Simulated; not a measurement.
# SrTe: the crystal squeezed far

An exercise on one series of results from a longer session: the logs are not shown, and one member is left open.

Program: an electronic-structure code. Level of theory: DFT, PBE, PAW with the program's default frozen-core files, scalar-relativistic. These are calculated values, not measurements.

1 further run of the same task is left out (it didn't finish).

## The system as given

It takes space group Pm-3m (No. 221, cubic). Conventional cell: a = 4.088 Å, b = 4.088 Å, c = 4.088 Å, α = 90.00°, β = 90.00°, γ = 90.00°. Sr (site symmetry m-3m) has 8 Te at 3.54 Å as nearest neighbours. Te (site symmetry m-3m) has 8 Sr at 3.54 Å as nearest neighbours.

Structure file:

```cif
data_structure
_symmetry_space_group_name_H-M 'Pm-3m'
_symmetry_Int_Tables_number 221
_cell_length_a 4.0879
_cell_length_b 4.0879
_cell_length_c 4.0879
_cell_angle_alpha 90.000
_cell_angle_beta 90.000
_cell_angle_gamma 90.000
_cell_volume 68.31
loop_
_atom_site_label
_atom_site_type_symbol
_atom_site_symmetry_multiplicity
_atom_site_Wyckoff_symbol
_atom_site_fract_x
_atom_site_fract_y
_atom_site_fract_z
_atom_site_occupancy
Sr1 Sr 1 a 0.00000 0.00000 0.00000 1
Te1 Te 1 b 0.50000 0.50000 0.50000 1
```

The file gives the conventional cell by its symmetry; the runs use the cell typed in the input.

Whether this phase is the stable one at these pressures isn't tested.

Atoms are numbered in the order of the input: Sr1, Te2.

Set-up of the first run:

input.yaml reads:

```yaml
crystal:
  lattice:
    - [4.087916, 0.0, 0.0]
    - [0.0, 4.087916, 0.0]
    - [0.0, 0.0, 4.087916]
  atoms:
    - { symbol: Sr, position: [0.0, 0.0, 0.0] }
    - { symbol: Te, position: [0.5, 0.5, 0.5] }
kpoints:
  mp_grid: { grid: [7, 7, 7] }
  band_path:
    path:
      - [0.0, 0.0, 0.0]
      - [0.0, 0.5, 0.0]
      - [0.5, 0.5, 0.0]
      - [0.0, 0.0, 0.0]
      - [0.5, 0.5, 0.5]
      - [0.0, 0.5, 0.0]
      - [0.5, 0.5, 0.5]
      - [0.5, 0.5, 0.0]
    npoints: 6
scf:
  occupations: { method: fermi_dirac, width: 0.03 }
hamiltonian:
  xc: pbe
  pseudopotentials: { kind: paw }
output:
  forces: true
  stress: true
  eigenvalues: true
  efg: { contact_densities: true }
  populations: true
  write_density: true
  write_potential: true
  elf: true
  volumetric_format: npy
```

Started as:

```
$ dft run input.yaml --threads 1 --pin off --max-ram 2048MiB --backend cpu --events-out ev --progress --plain --runs-dir out
```

Among the steps run: Volume scaled by 1, PAW; Volume scaled by 0.75, PAW; Volume scaled by 0.55, PAW; Volume scaled by 0.45, PAW.

One table of the session follows, with a row left open; its other results are not shown here.

```
method  volume over the first  volume (Å³/atom)  pressure (GPa)
   PAW                      1                 ?               ?
   PAW                   0.75            25.618           18.52
   PAW                   0.55            18.786           71.98
   PAW                   0.45            15.371          143.32
```

**Question.** Estimate the row for PAW, 1.

The run gave: volume (Å³/atom): 34.157; pressure (GPa): -0.06. In the column «volume (Å³/atom)» it is the highest.

Caveats from the session: Warnings in the runs' records: gradients without spin orbit.

Timing: 4 timed runs behind this (inputs of 2 atoms) needed 2.9 to 4 s of wall time each, on one thread of AMD EPYC 7B13 (Zen 3). The hosts were shared with other jobs. The program was a development build.
